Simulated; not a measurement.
**KCrSe$_{2}$: quadrupole couplings from first principles**

```
CELL_PARAMETERS angstrom
1.90074 1.09739 7.39220
-1.90074 1.09739 7.39220
0.00000 -2.19478 7.39220
ATOMIC_POSITIONS crystal
K 0.00000 0.00000 0.00000
Cr 0.50000 0.50000 0.50000
Se 0.77277 0.77277 0.77277
Se 0.22723 0.22723 0.22723
```

Atoms are numbered in the order listed.

The conventional cell has a = 3.801 Å, b = 3.801 Å, c = 22.177 Å, α = 90.00°, β = 90.00°, γ = 120.00°. K (atom 1) is surrounded by 6 Se at 3.22 Å. Cr (atom 2) has 6 Se at 2.57 Å as nearest neighbours. Se (atom 3) has 3 Cr at 2.57 Å as nearest neighbours.

The cell is COD entry 4004049, as deposited and not checked against the literature; nothing was relaxed.

The magnetic state is the one reached from the start moments; no search over orders was made, so it needn't be the ground state.

All numbers below come from an electronic-structure code, DFT, PBE, PAW with the program's default frozen-core files, scalar-relativistic.

For PAW: a Γ-centred 13×13×13 k mesh, Fermi–Dirac smearing of 0.03 eV, cutoff 420 eV, spin-polarised from start moments Cr2 3 μB, ending with a cell moment of 3.00 μB.

Vzz is the principal value of largest size of the traceless field-gradient tensor, in 10²¹ V/m², and η = (Vxx − Vyy)/Vzz with |Vzz| ≥ |Vyy| ≥ |Vxx|.

```tsv
site	site symmetry	Vzz (η), PAW
K1	-3m	-2.54 (η = 0.00)
Cr2	-3m	1.11 (η = 0.00)
Se3	3m	-3.52 (η = 0.00)
```

The Cartesian tensor at Se3 from PAW, in 10²¹ V/m²:

```
 1.76  0.00  0.00
 0.00  1.76  0.00
 0.00  0.00 -3.52
```

(1) Taking Q(K-39) = 0.0585 b, what quadrupole coupling constant follows at K1 from PAW?

(2) Taking Q(Cr-53) = -0.15 b, what quadrupole coupling constant follows at Cr2 from PAW?

## Answers

(1) Cq = eQVzz/h = 24.180 MHz × 0.0585 × (-2.54) = -3.59 MHz.

(2) Cq = eQVzz/h = 24.180 MHz × -0.15 × (1.11) = -4.03 MHz.

The run behind this (4 atoms in its input) needed 2.4 min of wall time on one thread (processor not recorded). The program was a development build.
